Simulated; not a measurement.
**SiC: a fit and a missing row**

SiC, F-43m, a = 4.356 Å. The compound has several low-lying forms, and this is one of them. The program: r2SCAN, PAW, 500 eV, Γ-centred 10×10×10 mesh on 2 atoms, Gaussian smearing 0.02 eV; no spin polarisation. Symmetry fixes shape and atoms, so the cell is only scaled; pressure is positive in compression.

| V (Å³/atom) | P (GPa) |
| --- | --- |
| 9.714 | 15.84 |
| 10.024 | 7.34 |
| 10.334 | 0.00 |
| 10.644 | -6.35 |
| 10.954 | ? |

Question: Take V0 = 10.334 Å³/atom, fit the third-order Birch–Murnaghan form to the other rows, and predict the missing pressure.

Answer: With the Eulerian strain f = ½[(V0/V)^(2/3) − 1] and y = P/[3f(1 + 2f)^(5/2)], the form is the line y = B0 + 1.5 B0 (B0′ − 4) f. Rows (f, y): 0.02106, 226.1; 0.01026, 226.7; -0.00976, 227.8. Means f = 0.007187, y = 226.87; Σ(Δf)² = 0.0004891, ΣΔfΔy = -0.02697; the slope is their ratio. y = 227.3 − 55.13 f GPa, so B0 = 227.3 GPa and B0′ = 4 + 2 × (-55.13)/(3 × 227.3) = 3.84. At V = 10.954, f = -0.01905, y = 228.35 and P = -11.84 GPa. The run gave -11.82 GPa, so the fit is 0.02 GPa too low, a small miss on the scale of the series. The form still works here, 33 % of the fitted range beyond its end.

Wall time of the runs with 2 atoms in the input, where recorded: r2SCAN single point (4 runs), 1.9 to 2 s each; r2SCAN cell relaxation, 7.6 s. They ran on one thread of Arm Neoverse V2. The times give a sense of scale, and aren't a controlled comparison. The hosts were shared, so the times are rough. The program was a development build.
